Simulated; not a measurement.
# YHg (Pm-3m): further runs

The runs below take YHg through relaxation of cell and atoms, with LDA, PBE, PBEsol, RPBE, revPBE, BLYP.

Program: an electronic-structure code. These are calculated values, not measurements. Logs are shortened: lines on timing, memory, paths and dates and some standing lists are left out, and cuts for length are marked.

## Step 1: The structure

It takes space group Pm-3m (No. 221, cubic). Conventional cell: a = 3.680 Å, b = 3.680 Å, c = 3.680 Å, α = 90.00°, β = 90.00°, γ = 90.00°. Around Hg (site symmetry m-3m) lie 8 Y at 3.19 Å. Y (site symmetry m-3m) has 8 Hg at 3.19 Å as nearest neighbours.

## Step 2: Relaxation of cell and atoms, LDA

input.yaml

```yaml
crystal:
  lattice:
    - [3.68, 0.0, 0.0]
    - [0.0, 3.68, 0.0]
    - [0.0, 0.0, 3.68]
  atoms:
    - { symbol: Hg, position: [0.0, 0.0, 0.0] }
    - { symbol: "Y", position: [0.5, 0.5, 0.5] }
kpoints:
  mp_grid: { grid: [7, 7, 7] }
scf:
  occupations: { method: fermi_dirac, width: 0.05 }
hamiltonian:
  xc: lda
  pseudopotentials: { kind: all_electron, lapw: { basis_error: 0.001 } }
output:
  forces: true
  stress: true
relax:
  f_tol: 0.01
  max_steps: 60
  cell: {}
```

Potentials or basis: all-electron LAPW, scalar-relativistic.

Run with:

```sh
dft run input.yaml --threads 1 --pin off --max-ram 3072MiB --backend cpu --events-out ev --progress --plain --runs-dir out
```

The program printed:

```text
Warning: RAYON_NUM_THREADS=1 ignored (pool sized by the plan → 1); use --threads N
The last accepted step is kept in <dir> (removed where the run ends without a failure and the disk answers)
LAPW: plane waves up to 7.075 Å⁻¹, error target 1.0e-3 eV per atom; small_component_spin mean_spin; Y in spheres of 1.476 Å, 27 of its electrons in bands, Dirac shells []; Hg in spheres of 1.615 Å, 34 of its electrons in bands, Dirac shells [] (how accurate: hamiltonian.pseudopotentials.lapw.basis_error, Limitations)
Engine: dft, aarch64-unknown-linux-gnu
Pseudopotentials: kind: all_electron
Pseudopotential: Hg, LAPW, valence charge 34, lapw/all_electron/scalar/gaussian/Hg, Koelling and Harmon's equation, gaussian nucleus
Pseudopotential: Y, LAPW, valence charge 27, lapw/all_electron/scalar/gaussian/Y, Koelling and Harmon's equation, gaussian nucleus
Functional definition: SPW92
  exchange = slater_x
  correlation = pw_c
Crystal: 2 atoms, lattice volume = 49.836 Å³
Basis set: ecut = 190.73797615948598 eV, 305 PW (Γ), exchange–correlation at level 2
Bands: 37, of which v1, the nominal top of the filled ones, is band 31 counted from 1 (30 counted from 0)
Symmetry: 48 space group operations
Space group: Pm-3m (ITA 221), of the structure as read, at distance tolerance 3.7e-5 Å
k-points: 20 of 343
Non-local potential: Hg, projectors of the file, none
Non-local potential: Y, projectors of the file, none
Initial density: superposition of atomic densities (chi_scale 0.1, normalization cell, long waves kept (reshape's long-wave potential 0.00 eV rms))
Initial wavefunctions: plane waves of lowest kinetic energy (no species holds an atomic orbital)
Functional: x = slater, c = lda
iter 1 solved again at ethr=1.19e-4 eV; its pass at ethr=1.00e-1 eV (dr2=7.26e-2 eV) is discarded
SCF iter   1: F=—  HF=-625557.028703 eV  |F-HF|=—  |Δ(HF+E_count)|=         —  Δρ=1.37e-2  dr2=7.27e-2  ethr=1.19e-4  ⟨swp⟩=3.0  Hψ=4546  notcnv=0
preconditioner: auto → Resta (q_TF=auto, 2.822 Å⁻¹)  ε∞=4.0  [insulator: Δε(μ)=0.146 eV  Ē_g=13.985 eV  σ=0.050 eV  W_gap=0.61  n_scr=18 (ndim 8)  ℏωp=24.1 eV  f_vac=0.000  D(μ)=1.36/eV (n_scr^D=6)  ε∞_Penn≈4.0]
SCF iter   2: F=—  HF=-625556.744505 eV  |F-HF|=—  |Δ(HF+E_count)|=   2.84e-1  Δρ=9.51e-3  dr2=1.07e-1  ethr=1.19e-4  ⟨swp⟩=3.0  Hψ=2469  notcnv=0
SCF iter   3: F=—  HF=-625556.653556 eV  |F-HF|=—  |Δ(HF+E_count)|=   9.09e-2  Δρ=6.01e-3  dr2=3.18e-2  ethr=1.19e-4  ⟨swp⟩=2.0  Hψ=2289  notcnv=0
SCF iter   4: F=—  HF=-625556.646722 eV  |F-HF|=—  |Δ(HF+E_count)|=         —  Δρ=2.05e-3  dr2=4.12e-3  ethr=5.22e-5  ⟨swp⟩=2.0  Hψ=2163  notcnv=0
the basis was enlarged: its passes take 58.8 KiB over the memory plan, 1 of 1 planned eigensolver slots
iter 5 solved again at ethr=5.04e-7 eV; its pass at ethr=6.75e-6 eV (dr2=3.08e-4 eV) is discarded
SCF iter   5: F=—  HF=-625556.646227 eV  |F-HF|=—  |Δ(HF+E_count)|=   4.95e-4  Δρ=5.89e-4  dr2=3.07e-4  ethr=5.04e-7  ⟨swp⟩=2.0  Hψ=3722  notcnv=0
SCF iter   6: F=—  HF=-625556.646115 eV  |F-HF|=—  |Δ(HF+E_count)|=   1.12e-4  Δρ=1.14e-4  dr2=7.38e-6  ethr=5.04e-7  ⟨swp⟩=2.0  Hψ=2201  notcnv=0
SCF iter   7: F=—  HF=-625556.646110 eV  |F-HF|=—  |Δ(HF+E_count)|=   5.47e-6  Δρ=4.46e-5  dr2=1.30e-6  ethr=1.21e-8  ⟨swp⟩=2.0  Hψ=2201  notcnv=0
SCF iter   8: F=—  HF=-625556.646109 eV  |F-HF|=—  |Δ(HF+E_count)|=   5.22e-7  Δρ=2.19e-5  dr2=3.10e-7  ethr=2.13e-9  ⟨swp⟩=2.0  Hψ=2201  notcnv=0
SCF iter   9: F=-625556.646109 eV  HF=-625556.646109 eV  |F-HF|=1.28e-9  |Δ(HF+E_count)|=   2.91e-9  Δρ=2.16e-6  dr2=3.18e-9  ethr=5.09e-10  ⟨swp⟩=2.0  Hψ=2201  notcnv=0
SCF 1 converged in 9 iterations: F = -625556.646109 eV  dr2 = 3.18e-9
relax step   1: F+E_penalty+E_count = -625556.64610929 eV  Δ(F+E_penalty+E_count) = +0.000e0 eV  max|allowed force component| = 1.249e-30 eV/Å  Δτ_max = 0.0000 Å  P = -3.381 GPa  Ω = 49.836 Å³  (9 SCF iters, accepted)
Crystal: 2 atoms, lattice volume = 46.075 Å³
Basis set: ecut = 200.98122496897423 eV, 305 PW (Γ), exchange–correlation at level 2
Initial density: handed on by an earlier stage of this run
Initial wavefunctions: those handed on with the density
iter 1 solved again at ethr=1.87e-5 eV; its pass at ethr=1.00e-1 eV (dr2=1.14e-2 eV) is discarded
SCF iter   1: F=—  HF=-625556.663011 eV  |F-HF|=—  |Δ(HF+E_count)|=         —  Δρ=3.08e-3  dr2=1.11e-2  ethr=1.87e-5  ⟨swp⟩=3.8  Hψ=3731  notcnv=0
preconditioner: auto → Kerker (q_TF=auto, 2.859 Å⁻¹)  [metal: Δε(μ)=0.055 eV  Ē_g=14.830 eV  σ=0.050 eV  W_gap=0.26  n_scr=18 (ndim 8)  ℏωp=25.1 eV  f_vac=0.000  D(μ)=1.53/eV (n_scr^D=6)]
SCF iter   2: F=—  HF=-625556.657945 eV  |F-HF|=—  |Δ(HF+E_count)|=   5.07e-3  Δρ=1.40e-3  dr2=2.45e-3  ethr=1.82e-5  ⟨swp⟩=2.0  Hψ=2201  notcnv=0
SCF iter   3: F=—  HF=-625556.657485 eV  |F-HF|=—  |Δ(HF+E_count)|=   4.60e-4  Δρ=1.15e-3  dr2=1.72e-3  ethr=4.02e-6  ⟨swp⟩=2.0  Hψ=2201  notcnv=0
SCF iter   4: F=—  HF=-625556.657050 eV  |F-HF|=—  |Δ(HF+E_count)|=   4.35e-4  Δρ=5.74e-4  dr2=4.28e-4  ethr=2.82e-6  ⟨swp⟩=2.0  Hψ=2141  notcnv=0
iter 5 solved again at ethr=1.11e-8 eV; its pass at ethr=7.02e-7 eV (dr2=6.79e-6 eV) is discarded
SCF iter   5: F=—  HF=-625556.656984 eV  |F-HF|=—  |Δ(HF+E_count)|=   6.65e-5  Δρ=1.21e-4  dr2=6.78e-6  ethr=1.11e-8  ⟨swp⟩=2.0  Hψ=3722  notcnv=0
SCF iter   6: F=—  HF=-625556.656976 eV  |F-HF|=—  |Δ(HF+E_count)|=   7.96e-6  Δρ=6.09e-5  dr2=1.54e-6  ethr=1.11e-8  ⟨swp⟩=2.0  Hψ=2201  notcnv=0
SCF iter   7: F=—  HF=-625556.656976 eV  |F-HF|=—  |Δ(HF+E_count)|=   1.70e-8  Δρ=2.15e-5  dr2=3.48e-7  ethr=2.53e-9  ⟨swp⟩=2.0  Hψ=2201  notcnv=0
SCF iter   8: F=-625556.656976 eV  HF=-625556.656976 eV  |F-HF|=3.49e-9  |Δ(HF+E_count)|=   6.98e-8  Δρ=3.61e-6  dr2=7.82e-9  ethr=5.70e-10  ⟨swp⟩=2.0  Hψ=2201  notcnv=0
SCF 2 converged in 8 iterations: F = -625556.656976 eV  dr2 = 7.82e-9
relax step   2: F+E_penalty+E_count = -625556.65697570 eV  Δ(F+E_penalty+E_count) = -1.087e-2 eV  max|allowed force component| = 2.564e-30 eV/Å  Δτ_max = 0.0000 Å  P = +2.914 GPa  Ω = 46.075 Å³  (8 SCF iters, accepted)
Crystal: 2 atoms, lattice volume = 47.743 Å³
Basis set: ecut = 196.27291711926904 eV, 305 PW (Γ), exchange–correlation at level 2
iter 1 solved again at ethr=3.76e-6 eV; its pass at ethr=1.00e-1 eV (dr2=2.29e-3 eV) is discarded
SCF iter   1: F=—  HF=-625556.671678 eV  |F-HF|=—  |Δ(HF+E_count)|=         —  Δρ=1.33e-3  dr2=2.19e-3  ethr=3.76e-6  ⟨swp⟩=3.9  Hψ=3751  notcnv=0
preconditioner: auto → Kerker (q_TF=auto, 2.842 Å⁻¹)  [metal: Δε(μ)=0.114 eV  Ē_g=14.732 eV  σ=0.050 eV  W_gap=0.48  n_scr=18 (ndim 8)  ℏωp=24.6 eV  f_vac=0.000  D(μ)=1.11/eV (n_scr^D=6)]
SCF iter   2: F=—  HF=-625556.670680 eV  |F-HF|=—  |Δ(HF+E_count)|=   9.99e-4  Δρ=6.41e-4  dr2=5.43e-4  ethr=3.60e-6  ⟨swp⟩=2.0  Hψ=2201  notcnv=0
preconditioner: auto → Resta (q_TF=auto, 2.842 Å⁻¹)  ε∞=3.8  [insulator: Δε(μ)=0.116 eV  Ē_g=14.709 eV  σ=0.050 eV  W_gap=0.51  n_scr=18 (ndim 8)  ℏωp=24.6 eV  f_vac=0.000  D(μ)=1.16/eV (n_scr^D=6)  ε∞_Penn≈3.8]
SCF iter   3: F=—  HF=-625556.670532 eV  |F-HF|=—  |Δ(HF+E_count)|=   1.48e-4  Δρ=4.06e-4  dr2=2.27e-4  ethr=8.91e-7  ⟨swp⟩=2.0  Hψ=2201  notcnv=0
iter 4 solved again at ethr=3.27e-8 eV; its pass at ethr=3.71e-7 eV (dr2=2.00e-5 eV) is discarded
SCF iter   4: F=—  HF=-625556.670479 eV  |F-HF|=—  |Δ(HF+E_count)|=   5.32e-5  Δρ=1.27e-4  dr2=1.99e-5  ethr=3.27e-8  ⟨swp⟩=2.0  Hψ=3722  notcnv=0
SCF iter   5: F=—  HF=-625556.670470 eV  |F-HF|=—  |Δ(HF+E_count)|=   8.46e-6  Δρ=2.74e-5  dr2=2.81e-7  ethr=3.27e-8  ⟨swp⟩=2.0  Hψ=2201  notcnv=0
SCF iter   6: F=-625556.670470 eV  HF=-625556.670470 eV  |F-HF|=6.52e-9  |Δ(HF+E_count)|=   3.26e-7  Δρ=1.16e-5  dr2=6.44e-8  ethr=4.60e-10  ⟨swp⟩=2.0  Hψ=2201  notcnv=0
SCF 3 converged in 6 iterations: F = -625556.670470 eV  dr2 = 6.44e-8
relax step   3: F+E_penalty+E_count = -625556.67047016 eV  Δ(F+E_penalty+E_count) = -1.349e-2 eV  max|allowed force component| = 2.136e-31 eV/Å  Δτ_max = 0.0000 Å  P = -0.220 GPa  Ω = 47.743 Å³  (6 SCF iters, accepted)
Crystal: 2 atoms, lattice volume = 47.622 Å³
Basis set: ecut = 196.60471882130312 eV, 305 PW (Γ), exchange–correlation at level 2
iter 1 solved again at ethr=2.52e-8 eV; its pass at ethr=1.00e-1 eV (dr2=1.54e-5 eV) is discarded
SCF iter   1: F=—  HF=-625556.670564 eV  |F-HF|=—  |Δ(HF+E_count)|=         —  Δρ=9.55e-5  dr2=1.14e-5  ethr=2.52e-8  ⟨swp⟩=4.3  Hψ=3733  notcnv=0
preconditioner: auto → Resta (q_TF=auto, 2.843 Å⁻¹)  ε∞=3.8  [insulator: Δε(μ)=0.117 eV  Ē_g=14.714 eV  σ=0.050 eV  W_gap=0.52  n_scr=18 (ndim 8)  ℏωp=24.7 eV  f_vac=0.000  D(μ)=1.21/eV (n_scr^D=6)  ε∞_Penn≈3.8]
SCF iter   2: F=—  HF=-625556.670559 eV  |F-HF|=—  |Δ(HF+E_count)|=   5.44e-6  Δρ=3.01e-5  dr2=1.17e-6  ethr=1.86e-8  ⟨swp⟩=2.0  Hψ=2201  notcnv=0
SCF iter   3: F=—  HF=-625556.670558 eV  |F-HF|=—  |Δ(HF+E_count)|=   4.17e-7  Δρ=2.38e-5  dr2=7.68e-7  ethr=1.91e-9  ⟨swp⟩=2.0  Hψ=2201  notcnv=0
SCF iter   4: F=—  HF=-625556.670558 eV  |F-HF|=—  |Δ(HF+E_count)|=   2.33e-7  Δρ=7.86e-6  dr2=7.92e-8  ethr=1.26e-9  ⟨swp⟩=2.0  Hψ=2201  notcnv=0
iter 5 solved again at ethr=1.89e-12 eV; its pass at ethr=1.30e-10 eV (dr2=1.15e-9 eV) is discarded
SCF iter   5: F=-625556.670558 eV  HF=-625556.670558 eV  |F-HF|=3.61e-9  |Δ(HF+E_count)|=   1.28e-8  Δρ=1.64e-6  dr2=1.15e-9  ethr=4.51e-12 (applied; sched 1.89e-12)  ⟨swp⟩=2.0  Hψ=3722  notcnv=0
SCF 4 converged in 5 iterations: F = -625556.670558 eV  dr2 = 1.15e-9
relax step   4: F+E_penalty+E_count = -625556.67055799 eV  Δ(F+E_penalty+E_count) = -8.783e-5 eV  max|allowed force component| = 1.146e-30 eV/Å  Δτ_max = 0.0000 Å  P = -0.013 GPa  Ω = 47.622 Å³  (5 SCF iters, accepted)
iter 1 solved again at ethr=7.78e-12 eV; its pass at ethr=1.00e-1 eV (dr2=4.74e-9 eV) is discarded
SCF iter   1: F=—  HF=-625556.670558 eV  |F-HF|=—  |Δ(HF+E_count)|=         —  Δρ=5.57e-7  dr2=1.84e-10  ethr=8.91e-12 (applied; sched 7.78e-12)  ⟨swp⟩=6.5  Hψ=4482  notcnv=0
preconditioner: auto → Resta (q_TF=auto, 2.843 Å⁻¹)  ε∞=3.8  [insulator: Δε(μ)=0.117 eV  Ē_g=14.716 eV  σ=0.050 eV  W_gap=0.52  n_scr=18 (ndim 8)  ℏωp=24.7 eV  f_vac=0.000  D(μ)=1.20/eV (n_scr^D=6)  ε∞_Penn≈3.8]
SCF iter   2: F=-625556.670558 eV  HF=-625556.670558 eV  |F-HF|=6.98e-10  |Δ(HF+E_count)|=   6.52e-9  Δρ=5.28e-7  dr2=2.58e-10  ethr=6.51e-12 (applied; sched 1.00e-12)  ⟨swp⟩=2.0  Hψ=2201  notcnv=0
SCF 5 converged in 2 iterations: F = -625556.670558 eV  dr2 = 2.58e-10
relax step   5: F+E_penalty+E_count = -625556.67055844 eV  Δ(F+E_penalty+E_count) = -4.483e-7 eV  max|allowed force component| = 4.930e-31 eV/Å  Δτ_max = 0.0000 Å  P = -0.013 GPa  Ω = 47.622 Å³  stress off target by 1.27e-2 GPa  SCF on the basis re-selected at this cell (its energy is not comparable with the rows above)  (2 SCF iters)
basis re-selected at this cell: Δ(F+E_penalty+E_count) = -4.483e-7 eV, ΔP = -0.000 GPa vs the last step (what re-selecting the basis moved, after the strain that the cell walked since its last selection, with what the two solves' SCF thresholds leave and, on support functions, any second-order correction that the steps lacked; it is no measure of the basis error at this ecutwfc). This SCF's stress stands 1.27e-2 GPa from its target on what of the cell is left free (relax.cell.stress_tol is 5.00e-2 GPa) and its largest allowed force component is 4.93e-31 eV/Å (relax.f_tol is 1.00e-2 eV/Å): within both
SCF converged after 2 iterations
Free energy (F): -625556.670558 eV
Harris-Foulkes:  -625556.670558 eV  (|F-HF|=6.98e-10)
Internal energy: -625556.658626 eV  (E = F + TS)
E sigma→0 (E₀):  -625556.664592 eV
Entropy (-TS):   -0.011932 eV (-5.966 meV/atom)
Fermi energy:    16.913514 eV
--- Per-component energies (eV) ---
  E_band       = -4353.656396
  E_kinetic    = 705093.910953
  E_xc         = -12724.074185
  E_electrostatic = -1317926.495394  (all electrons and nuclei)
  E_smearing   = -0.011932  (= −TS)
  E_closure    = 0.000000  (closes the sum)
  E_atoms      = -625549.253911  (free atoms, spherical and without spin; not in F)
  Σ components = -625556.670558   (vs F -625556.670558, Δ=0.00e0)
  Basis errors (estimates in eV, not in F): energy 2.6e-4 per atom: plane waves 2.2e-4 (1.2e-4 summed), levels above the bands 1.0e-42, relativity 5.8e-9, radial functions 3.8e-5, core shells 7.4e-7; eigenvalues (radial functions only) 1.5e-6; not estimated: angular momenta, meshes, grids; target (lapw.basis_error) 1.0e-3; muffin-tin radii Y 1.454 Å, Hg 1.591 Å
--- Forces (eV/Å), atoms counted from 1 ---
  atom   1  Hg     0.00000000     0.00000000     0.00000000
  atom   2  Y     -0.00000000    -0.00000000    -0.00000000
  max |Σ_I F_I| component: 7.23e-31 eV/Å
--- Stress (GPa, compression-positive) ---
       -0.012735       0.000000       0.000000
        0.000000      -0.012735       0.000000
        0.000000       0.000000      -0.012735
  P = ⅓ Tr σ = -0.0127 GPa (-0.127 kbar)
--- Relaxed structure (4 steps of the walk, 4 accepted, 1 SCFs on fresh bases) ---
  F+E_penalty+E_count = -625556.67055844 eV   max|allowed force component| = 4.930e-31 eV/Å   (the final SCF, on the basis selected at the relaxed cell)
  cell:  # Å, volume = 47.6221 Å³
    - [3.624678026951171, 1.6089539743735032e-33, 2.5679065925163143e-34]
    - [6.459890021798853e-34, 3.624678026951171, 1.2839532962581572e-34]
    - [7.703719777548943e-34, 1.2839532962581572e-34, 3.624678026951171]
  atoms:
    - { symbol: Hg, position: [5.996724804186986e-36, -5.451568003806999e-37, 1.0903136007634452e-36] }
    - { symbol: Y, position: [0.5, 0.5, 0.5] }
```

Run time: 21 s. Hardware: 1 thread of Arm Neoverse V2, shared host; peak memory 0.28 GiB.

What came out:

```
Free energy                            : -625556.6706 eV
Relaxed volume                         : 23.81 Å³/atom
Relaxed cell                           : a = 3.625 Å, b = 3.625 Å, c = 3.625 Å, α = 90.00°, β = 90.00°, γ = 90.00°
Space group after relaxing (to 0.05 Å) : Pm-3m (No. 221)
Energy gained by relaxing              : 12.2 meV/atom
Ionic steps                            : 5
Pressure after relaxing                : 0.0 GPa
```

The path:
| step | energy change (eV) | largest force (eV/Å) | volume (Å³) |
| --- | --- | --- | --- |
| 1 | 0.0000 | 0.0000 | 49.84 |
| 2 | -0.0109 | 0.0000 | 46.08 |
| 3 | -0.0244 | 0.0000 | 47.74 |
| 4 | -0.0244 | 0.0000 | 47.62 |
| 5 | -0.0244 | 0.0000 | 47.62 |

Final structure:
```
Hg Y
1.0
     3.62468    0.00000    0.00000
     0.00000    3.62468    0.00000
     0.00000    0.00000    3.62468
Hg Y
1 1
Direct
  0.00000 0.00000 0.00000
  0.50000 0.50000 0.50000
```

Spin-orbit coupling is left out, which matters for the levels of Hg. LDA usually gives volumes a few per cent too small.

## Step 3: Relaxation of cell and atoms, PBE

Changes to input.yaml since step 2:

```diff
@@ -13,3 +13,3 @@
 hamiltonian:
-  xc: lda
+  xc: pbe
   pseudopotentials: { kind: all_electron, lapw: { basis_error: 0.001 } }
```

Potentials or basis: all-electron LAPW, scalar-relativistic.

Run with:

```sh
dft run input.yaml --threads 1 --pin off --max-ram 3072MiB --backend cpu --events-out ev --progress --plain --runs-dir out
```

It took 20 s on 1 thread of Arm Neoverse V2, shared host; peak memory 0.29 GiB.

Results (log left out):

| Property | Result |
| --- | --- |
| Free energy | -625950.2436 eV |
| Relaxed volume | 25.87 Å³/atom |
| Relaxed cell | a = 3.726 Å, b = 3.726 Å, c = 3.726 Å, α = 90.00°, β = 90.00°, γ = 90.00° |
| Space group after relaxing (to 0.05 Å) | Pm-3m (No. 221) |
| Energy gained by relaxing | 7.7 meV/atom |
| Ionic steps | 5 |
| Pressure after relaxing | 0.0 GPa |

Step by step:
```tsv
step	energy change (eV)	largest force (eV/Å)	volume (Å³)
1	0.0000	0.0000	49.84
2	-0.0096	0.0000	52.98
3	-0.0154	0.0000	51.82
4	-0.0155	0.0000	51.74
5	-0.0155	0.0000	51.74
```

Final structure:
```xyz
2
Lattice="3.7263 0.0000 0.0000 0.0000 3.7263 0.0000 0.0000 0.0000 3.7263" Properties=species:S:1:pos:R:3 pbc="T T T"
Hg    0.0000    0.0000    0.0000
Y     1.8632    1.8632    1.8632
```

Spin-orbit coupling is left out, which matters for the levels of Hg. Zero-point motion and thermal expansion aren't in these numbers.

## Step 4: Relaxation of cell and atoms, PBEsol

Changes to input.yaml since step 3:

```diff
@@ -13,3 +13,3 @@
 hamiltonian:
-  xc: pbe
+  xc: pbesol
   pseudopotentials: { kind: all_electron, lapw: { basis_error: 0.001 } }
```

Run with:

```sh
dft run input.yaml --threads 1 --pin off --max-ram 3072MiB --backend cpu --events-out ev --progress --plain --runs-dir out
```

It took 18 s on 1 thread of Arm Neoverse V2, shared host; peak memory 0.29 GiB.

Results (log left out):

```yaml
Free_energy: -625751.4124 eV
Relaxed_volume: 24.62 Å³/atom
Relaxed_cell: a = 3.665 Å, b = 3.665 Å, c = 3.665 Å, α = 90.00°, β = 90.00°, γ = 90.00°
Space_group_after_relaxing_to_0.05_Å: Pm-3m (No. 221)
Energy_gained_by_relaxing: 0.8 meV/atom
Ionic_steps: 4
Pressure_after_relaxing: 0.0 GPa
```

Step by step:
```tsv
step	energy change (eV)	largest force (eV/Å)	volume (Å³)
1	0.0000	0.0000	49.84
2	-0.0009	0.0000	48.83
3	-0.0017	0.0000	49.24
4	-0.0017	0.0000	49.24
```

Final structure:
```
CELL_PARAMETERS angstrom
3.66536 0.00000 0.00000
0.00000 3.66536 0.00000
0.00000 0.00000 3.66536
ATOMIC_POSITIONS crystal
Hg 0.00000 0.00000 0.00000
Y 0.50000 0.50000 0.50000
```

## Step 5: Relaxation of cell and atoms, RPBE

Changes to input.yaml since step 4:

```diff
@@ -13,3 +13,3 @@
 hamiltonian:
-  xc: pbesol
+  xc: rpbe
   pseudopotentials: { kind: all_electron, lapw: { basis_error: 0.001 } }
```

Run with:

```sh
dft run input.yaml --threads 1 --pin off --max-ram 3072MiB --backend cpu --events-out ev --progress --plain --runs-dir out
```

Wall time 24 s (1 thread of Arm Neoverse V2, shared host); peak memory 0.29 GiB.

It converged, with:

```
Free energy                            : -625971.5519 eV
Relaxed volume                         : 26.74 Å³/atom
Relaxed cell                           : a = 3.767 Å, b = 3.767 Å, c = 3.767 Å, α = 90.00°, β = 90.00°, γ = 90.00°
Space group after relaxing (to 0.05 Å) : Pm-3m (No. 221)
Energy gained by relaxing              : 26.1 meV/atom
Ionic steps                            : 5
Pressure after relaxing                : 0.0 GPa
```

The path:
```csv
step,energy change (eV),largest force (eV/Å),volume (Å³)
1,0.0000,0.0000,49.84
2,-0.0365,0.0000,55.66
3,-0.0519,0.0000,53.73
4,-0.0521,0.0000,53.47
5,-0.0521,0.0000,53.47
```

Final structure:
```yaml
crystal:
  lattice:
    - [3.76739, 0.00000, 0.00000]
    - [0.00000, 3.76739, 0.00000]
    - [0.00000, 0.00000, 3.76739]
  atoms:
    - { symbol: Hg, position: [0.00000, 0.00000, 0.00000] }
    - { symbol: Y, position: [0.50000, 0.50000, 0.50000] }
```

(Part 1 of 2 ends here.)
